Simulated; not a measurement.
**Ba₂NCl: what symmetry allows forces and stress to be**

```
CELL_PARAMETERS angstrom
1.94971 1.13025 7.65671
-1.94971 1.13025 7.65671
0.00000 -2.22723 7.65152
ATOMIC_POSITIONS crystal
Ba 0.23737 0.23737 0.21029
Ba 0.74914 0.74914 0.79796
N 0.50474 0.50474 0.49895
Cl 0.00875 0.00875 0.99280
```

Method: DFT PBE, scalar-relativistic, plane waves, PAW.

Plane waves to 420 eV, a k mesh through Γ of 9×9×9 on the computed 4-atom cell and Gaussian smearing (0.02 eV); no spin polarisation.

This distorted cell has space group Cm, with 2 operations.

Question: Without a calculation: in which directions can each atom feel a force?

Answer: A force must be left unchanged by every operation that keeps its atom in place, so it lies in the space that those operations leave fixed. Atoms that the group maps onto each other feel forces of one size.
| atom | site symmetry | operations at the site | equivalent to atom | allowed force (Cartesian) |
| --- | --- | --- | --- | --- |
| Ba1 | m | 2 | 1 | in the plane normal to (1.00, 0.00, 0.00) |
| Ba2 | m | 2 | 2 | in the plane normal to (1.00, 0.00, 0.00) |
| N3 | m | 2 | 3 | in the plane normal to (1.00, 0.00, 0.00) |
| Cl4 | m | 2 | 4 | in the plane normal to (1.00, 0.00, 0.00) |

That leaves 8 independent force components of 12, tied by 2 conditions that the forces sum to zero, so 6 remain. A relaxation in this cell that keeps the symmetry moves the atoms in these directions alone.

Question: And the stress tensor?

Answer: It must be invariant under the point group, which leaves 4 independent components: xz, xy vanish.

Question: Do the computed values obey this?

Answer: Yes. Forces (eV/Å):
```
Ba1  0.000 -0.250  0.728
Ba2  0.000  0.203  0.379
N3   0.000  0.122 -0.767
Cl4  0.000 -0.074 -0.340
```

Stress (GPa, compression positive, xx yy zz yz xz xy): 7.40 7.10 5.14 -0.71 0.00 0.00. The program imposes the same operations on density, forces and stress, so this confirms the analysis and is no independent test of the calculation.

Cost: the PBE single point behind this (4 atoms in its input) took 77 s of wall time on one thread (processor not recorded). Command: `dft run input.yaml --threads 1 --pin off --max-ram 1331MiB --backend cpu --events-out ev --progress --plain --runs-dir out`. The program was a development build.
